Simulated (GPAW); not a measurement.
# SiRu (Pm-3m) in GPAW: single point with LDA+U

Aim: the single point of SiRu with LDA+U.

Everything below comes from runs of GPAW 26.7.0. Logs are shortened: lines on timing, memory, paths and dates and some standing lists are left out, and cuts for length are marked. The log counts tension as positive stress, the text compression.

## Step 1: The structure

It takes space group Pm-3m (No. 221, cubic). Conventional cell: a = 2.916 Å, b = 2.916 Å, c = 2.916 Å, α = 90.00°, β = 90.00°, γ = 90.00°. Ru (site symmetry m-3m) has 8 Si at 2.53 Å as nearest neighbours. Around Si (site symmetry m-3m) lie 8 Ru at 2.53 Å.

The cell comes from a database or a generator and needn't be the stable form of this composition.

## Step 2: Single point, LDA+U

File run.py:

```python
from ase.dft.bandgap import bandgap
from ase.io import write
from ase.spacegroup import crystal
from ase.units import GPa
from gpaw import GPAW, PW

# Ru 1a
# Si 1b
atoms = crystal(['Ru', 'Si'],
                basis=[[0.0, 0.0, 0.0],
                       [0.5, 0.5, 0.5]],
                spacegroup=221, setting=1,  # Pm-3m
                cellpar=[2.91612407, 2.91612407, 2.91612407, 90.0, 90.0, 90.0],
                primitive_cell=True)

calc = GPAW(mode=PW(450),
            xc='LDA',
            kpts={'size': (7, 7, 7), 'gamma': True},
            occupations={'name': 'fermi-dirac', 'width': 0.05},
            setups={'Ru': ':d,5.0'},
            nbands=20,
            maxiter=120,
            txt='gpaw.txt')
atoms.calc = calc
energy = atoms.get_potential_energy()
forces = atoms.get_forces()
stress = atoms.get_stress()
calc.write('gs.gpw')
write('result.traj', atoms)
print(f'Energy: {energy:.6f} eV')
print('Forces (eV/A):')
print(forces.round(4))
print('Stress (GPa):', (stress / GPa).round(3))
print('Fermi level:', round(calc.get_fermi_level(), 4), 'eV')
print(f'Gap: {bandgap(calc)[0]:.4f} eV, direct: {bandgap(calc, direct=True)[0]:.4f} eV')
```

Potentials or basis: the program's PAW data sets (release 1.2.1) made for this functional, pw.

Command:

```console
$ OMP_NUM_THREADS=1 python run.py
```

gpaw.txt:

```text
__  _  _
 | _ |_)|_||  |
 |__||  | ||/\| - 26.7.0

Input parameters:
  mode=PW(ecut=450.00000000000006),
  kpts=MonkhorstPack(size=(7, 7, 7), gamma=True),
  maxiter=120,
  nbands=20,
  occupations=Occupations(name='fermi-dirac', width=0.05),
  setups={'Ru': ':d,5.0'},
  xc=XC(name='LDA')

Diagonalizing LCAO Hamiltonian
Converting LCAO to pw mode
   .------.
  /|      |
 * |      |
 | | Si   |
 | .------.
 |/      /
 Ru-----*

Atoms  # Å, Bohr magnetons
|   | symbol |        x |        y |        z |    initial magnetic moments |
|---|--------|----------|----------|----------|-----------------------------|
| 0 |     Ru | 0.000000 | 0.000000 | 0.000000 | ( 0.0000,  0.0000,  0.0000) |
| 1 |     Si | 1.458062 | 1.458062 | 1.458062 | ( 0.0000,  0.0000,  0.0000) |

Unit cell  # Å
| periodic |        x |        y |        z |  lengths |    angles |
|----------|----------|----------|----------|----------|-----------|
|      yes | 2.916124 | 0.000000 | 0.000000 | 2.916124 | 90.000000 |
|      yes | 0.000000 | 2.916124 | 0.000000 | 2.916124 | 90.000000 |
|      yes | 0.000000 | 0.000000 | 2.916124 | 2.916124 | 90.000000 |

Number of symmetries: 48
Symmetry operations  # r_c * U_cc + t_c -> r_c
|    | kind |            matrix            |
|----|------|------------------------------|
|  0 |  E   |  1, 0, 0,  0, 1, 0,  0, 0, 1 |
|  1 |  σ   |  1, 0, 0,  0, 1, 0,  0, 0,-1 |
|  2 |  σ   |  1, 0, 0,  0, 0, 1,  0, 1, 0 |
|  3 |  C4  |  1, 0, 0,  0, 0, 1,  0,-1, 0 |
|  4 |  C4  |  1, 0, 0,  0, 0,-1,  0, 1, 0 |
|  5 |  σ   |  1, 0, 0,  0, 0,-1,  0,-1, 0 |
|  6 |  σ   |  1, 0, 0,  0,-1, 0,  0, 0, 1 |
|  7 |  C2  |  1, 0, 0,  0,-1, 0,  0, 0,-1 |
|  8 |  σ   |  0, 1, 0,  1, 0, 0,  0, 0, 1 |
|  9 |  C2  |  0, 1, 0,  1, 0, 0,  0, 0,-1 |
| 10 |  C3  |  0, 1, 0,  0, 0, 1,  1, 0, 0 |
| 11 |  S6  |  0, 1, 0,  0, 0, 1, -1, 0, 0 |
| 12 |  S6  |  0, 1, 0,  0, 0,-1,  1, 0, 0 |
| 13 |  C3  |  0, 1, 0,  0, 0,-1, -1, 0, 0 |
| 14 |  C4  |  0, 1, 0, -1, 0, 0,  0, 0, 1 |
| 15 |  S4  |  0, 1, 0, -1, 0, 0,  0, 0,-1 |
| 16 |  C3  |  0, 0, 1,  1, 0, 0,  0, 1, 0 |
| 17 |  S6  |  0, 0, 1,  1, 0, 0,  0,-1, 0 |
| 18 |  σ   |  0, 0, 1,  0, 1, 0,  1, 0, 0 |
| 19 |  C4  |  0, 0, 1,  0, 1, 0, -1, 0, 0 |
| 20 |  C2  |  0, 0, 1,  0,-1, 0,  1, 0, 0 |
| 21 |  S4  |  0, 0, 1,  0,-1, 0, -1, 0, 0 |
| 22 |  S6  |  0, 0, 1, -1, 0, 0,  0, 1, 0 |
| 23 |  C3  |  0, 0, 1, -1, 0, 0,  0,-1, 0 |
| 24 |  S6  |  0, 0,-1,  1, 0, 0,  0, 1, 0 |
| 25 |  C3  |  0, 0,-1,  1, 0, 0,  0,-1, 0 |
| 26 |  C4  |  0, 0,-1,  0, 1, 0,  1, 0, 0 |
| 27 |  σ   |  0, 0,-1,  0, 1, 0, -1, 0, 0 |
| 28 |  S4  |  0, 0,-1,  0,-1, 0,  1, 0, 0 |
| 29 |  C2  |  0, 0,-1,  0,-1, 0, -1, 0, 0 |
| 30 |  C3  |  0, 0,-1, -1, 0, 0,  0, 1, 0 |
| 31 |  S6  |  0, 0,-1, -1, 0, 0,  0,-1, 0 |
| 32 |  C4  |  0,-1, 0,  1, 0, 0,  0, 0, 1 |
| 33 |  S4  |  0,-1, 0,  1, 0, 0,  0, 0,-1 |
| 34 |  S6  |  0,-1, 0,  0, 0, 1,  1, 0, 0 |
| 35 |  C3  |  0,-1, 0,  0, 0, 1, -1, 0, 0 |
| 36 |  C3  |  0,-1, 0,  0, 0,-1,  1, 0, 0 |
| 37 |  S6  |  0,-1, 0,  0, 0,-1, -1, 0, 0 |
| 38 |  σ   |  0,-1, 0, -1, 0, 0,  0, 0, 1 |
| 39 |  C2  |  0,-1, 0, -1, 0, 0,  0, 0,-1 |
| 40 |  σ   | -1, 0, 0,  0, 1, 0,  0, 0, 1 |
| 41 |  C2  | -1, 0, 0,  0, 1, 0,  0, 0,-1 |
| 42 |  C2  | -1, 0, 0,  0, 0, 1,  0, 1, 0 |
| 43 |  S4  | -1, 0, 0,  0, 0, 1,  0,-1, 0 |
| 44 |  S4  | -1, 0, 0,  0, 0,-1,  0, 1, 0 |
| 45 |  C2  | -1, 0, 0,  0, 0,-1,  0,-1, 0 |
| 46 |  C2  | -1, 0, 0,  0,-1, 0,  0, 0, 1 |
| 47 |  i   | -1, 0, 0,  0,-1, 0,  0, 0,-1 |

BZ-sampling:
  Number of BZ points: 343
  Number of IBZ points: 20

  Monkhorst-Pack size: [7, 7, 7]
  Monkhorst-Pack shift: [0, 0, 0]

K-points  # in reciprocal-cell coordinates
|     |                                coordinates |     weight |
|-----|--------------------------------------------|------------|
|   0 | (  0.00000000,   0.00000000,   0.00000000) | 0.00291545 |
|   1 | (  0.14285714,   0.00000000,   0.00000000) | 0.01749271 |
|   2 | (  0.14285714,   0.14285714,   0.00000000) | 0.03498542 |
|   3 | (  0.14285714,   0.14285714,   0.14285714) | 0.02332362 |
|   4 | (  0.28571429,   0.00000000,   0.00000000) | 0.01749271 |
|   5 | (  0.28571429,   0.14285714,   0.00000000) | 0.06997085 |
|   6 | (  0.28571429,   0.14285714,   0.14285714) | 0.06997085 |
|   7 | (  0.28571429,   0.28571429,   0.00000000) | 0.03498542 |
|   8 | (  0.28571429,   0.28571429,   0.14285714) | 0.06997085 |
|   9 | (  0.28571429,   0.28571429,   0.28571429) | 0.02332362 |
| ... |                                            |            |
|  19 | (  0.42857143,   0.42857143,   0.42857143) | 0.02332362 |

Plane wave coefficients: 543
Cutoff: 450.00000000000006 eV

Spin-components: 1 (collinear spins)
Bands:           20
Projectors:      11
Spin-degeneracy: 2
Datatype:        complex128

Parallelization:
  kpt:    1
  domain: 1
  band:   1

Density:
  Valence electrons: 20.0
  Components: 1
  Grid points: [15 15 15]
  Charge: 0.0  # |e|

Potential:
  Grid points: [15 15 15]

species:
  Ru:
    name:    Ruthenium
    Z:       44.0
    valence: 16
    core:    28
    charge:  0.0  # [|e|]
    Hubbard: {U: 5.0,  # eV
              l: 2,
              scale: True}
    compensation charges:
      type: gauss
      rc: 0.39  # [Å]
      lmax: 2
    cutoffs:
      filter: 2.16  # [Å]
      core: 1.30  # [Å]
    projectors
    | kind |    occ | energy [eV] | rcut [Å] |
    |------|--------|-------------|----------|
    |   4s |  2.000 |     -76.385 |    1.281 |
    |   5s |  1.000 |      -4.507 |    1.281 |
    |   4p |  6.000 |     -46.536 |    1.286 |
    |   5p |  0.000 |      -1.033 |    1.286 |
    |   4d |  7.000 |      -5.402 |    1.254 |
    |    d |        |      21.810 |    1.254 |

    Using partial waves for Ru as LCAO basis

  Si:
    name:    Silicon
    Z:       14.0
    valence: 4
    core:    10
    charge:  0.0  # [|e|]
    compensation charges:
      type: gauss
      rc: 0.33  # [Å]
      lmax: 2
    cutoffs:
      filter: 1.86  # [Å]
      core: 2.06  # [Å]
    projectors
    | kind |    occ | energy [eV] | rcut [Å] |
    |------|--------|-------------|----------|
    |   3s |  2.000 |     -10.878 |    1.058 |
    |   3p |  2.000 |      -4.162 |    1.058 |
    |    s |        |      16.334 |    1.058 |
    |    p |        |      23.049 |    1.058 |
    |    d |        |       0.000 |    1.058 |

    Using partial waves for Si as LCAO basis

Reference energy: -130982.128138  # eV

eigensolver:
  PPCG
  Converge bands: occupied
  niter=2

density mixing:
  MSR1-Mixer
  Pratt-step length: 0.05
  Maximum mixing coefficient: 0.75
  Old densities: 10
  SVD Regularization: 0.005
  Good broyden scale: 1.0
  Trust region scale: 1.0
  Backstep threshold: 4.0
  History deletion threshold: 6.0
  Fourier metric: weight=20.0, sigma=0.015

occupation numbers:
  Fermi-Dirac:
    width: 0.0500  # eV

poisson solver:
  ecut: 3600.0000000000005  # eV

xc functional:
  name: None

convergence criteria:
- Maximum [total energy] change in last 3 cyles: 0.0005 eV / valence electron
- Maximum integral of absolute [dens]ity change: 0.0001 electrons / valence electron
- Maximum integral of absolute [eigenst]ate change: 4e-08 eV^2 / valence electron
maximum number of iterations: 120

SCF iterations
|iter     | |      energy | eigst |  dens |
|---------|-|-------------|-------|-------|
|iter:   1| |  -13.628546 | +0.36 |       |
|iter:   2| |  -13.549055 | -2.70 | -1.21 |
|iter:   3| |  -13.449179 | -2.17 | -1.27 |
|iter:   4| |  -13.502602 | -3.30 | -1.74 |
|iter:   5| |  -13.549133 | -3.29 | -1.98 |
|iter:   6| |  -13.562978 | -4.09 | -2.56 |
|iter:   7| |  -13.563855 | -5.82 | -3.11 |
|iter:   8| |  -13.564003c| -5.68 | -3.35 |
|iter:   9| |  -13.564004c| -7.40c| -3.96 |
|iter:  10| |  -13.564004c| -8.11c| -4.33c|

Converged in 10 steps
Energy contributions relative to reference atoms: (reference = -130982.128138)

Energy contributions:
  Kinetic:          15.604532
  Coulomb:         -13.619581
  Zero:             -0.576715
  External:          0.000000
  Xc:              -14.969441
  Entropy:          -0.005601
  Spinorbit:         0.000000
  ----------------------------
  Free energy:     -13.566805
  Extrapolated:    -13.564004

dipole moment: (-10.083740, -10.083740, -10.083740)  # |e|*Ang

Fermi level: 12.677
Eigenvalues  # (at kpt = [0.000, 0.000, 0.000])
| band index |      eig [eV] | occ [0-2] |
|------------|---------------|-----------|
|          0 |       -58.750 |     2.000 |
|        ... |               |           |
|          2 |       -28.844 |     2.000 |
|          3 |       -28.844 |     2.000 |
|          4 |        -0.194 |     2.000 |
|          5 |         7.963 |     2.000 |
|          6 |         7.963 |     2.000 |
|          7 |        10.867 |     2.000 |
[... 8 lines left out ...]
|         16 |        32.044 |     0.000 |
|         17 |        32.044 |     0.000 |
|        ... |               |           |
|         19 |        32.502 |     0.000 |

No gap
No difference between direct/indirect transitions

Forces  # eV/Ang
|       x |       y |       z |
|---------|---------|---------|
| 0.00000 | 0.00000 | 0.00000 |  # Ru   0
| 0.00000 | 0.00000 | 0.00000 |  # Si   1

Stress tensor  # eV/Ang^3
|         x |         y |        z |
|-----------|-----------|----------|
|  0.082141 | -0.000000 | 0.000000 |
| -0.000000 |  0.082141 | 0.000000 |
|  0.000000 |  0.000000 | 0.082141 |

# Writing to gs.gpw (mode='')
```

Wall time 7.6 s (1 thread of Intel Xeon Platinum 8259CL at 2.50GHz (Skylake/Cascade Lake), shared host); peak memory 0.13 GiB.

Results:

- Free energy: -13.5668 eV
- Pressure: -13.2 GPa
- Band gap on the k mesh: none (metal or under the smearing width)

Caveat: the cutoff is short for stress and forces, so pressures can be off by a GPa or more; U without spin polarisation on a metal has little footing; the U is typed as a test and isn't derived for this compound.
